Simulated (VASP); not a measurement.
Write the native input for VASP 6.6.1 that does the following.

```yaml
Task: electric field gradients
Functional: PBE
Potentials_or_basis: VASP PAW PBE potentials, release 64 (Zn, Ag)
Cutoff: 520 eV
k_mesh: 12 × 12 × 12
Occupations: fermi-dirac, width 0.03 eV
Spin: no spin polarisation
Dipole_correction: no
Further_INCAR_settings: ALGO = Fast; EDIFF = 1e-08; NBANDS = 18
```

The structure of ZnAg lies in POSCAR:

```
ZnAg
1.0
    3.0921218133      0.0000000000      0.0000000000
    0.0000000000      3.0921218133      0.0000000000
    0.0000000000      0.0000000000      3.0921218133
Zn Ag
1 1
Direct
    0.5000000000      0.5000000000      0.5000000000
    0.0000000000      0.0000000000      0.0000000000
```

The cell isn't the ideal one: volume scaled by 0.9405, crystal datasets.

One way to write it, as run:

INCAR

```
SYSTEM = ZnAg
PREC = Accurate ; ENCUT = 520
EDIFF = 1E-8 ; ISMEAR = -1
SIGMA = 0.03 ; LREAL = .FALSE.
LASPH = .TRUE. ; NELM = 100
ALGO = Fast ; ISIF = 2
LWAVE = .FALSE. ; LCHARG = .FALSE.
GGA = PE ; LEFG = .TRUE.
NBANDS = 18
```

KPOINTS

```
Automatic mesh
0
G
  12 12 12
  0 0 0
```

Potentials or basis: VASP PAW PBE potentials, release 64 (Zn, Ag).

Launch:

```console
$ cat potpaw_PBE.64/Zn/POTCAR potpaw_PBE.64/Ag/POTCAR > POTCAR
$ mpirun -np 1 vasp_std > vasp.out
```

It gave:

```yaml
Pressure: 10.5 GPa
Band_gap_on_the_k_mesh: none (metal or under the smearing width)
```

It took 14 s on 1 thread of Intel(R) Xeon(R) 6975P-C (Granite Rapids) (shared host), peak memory 0.17 GiB.
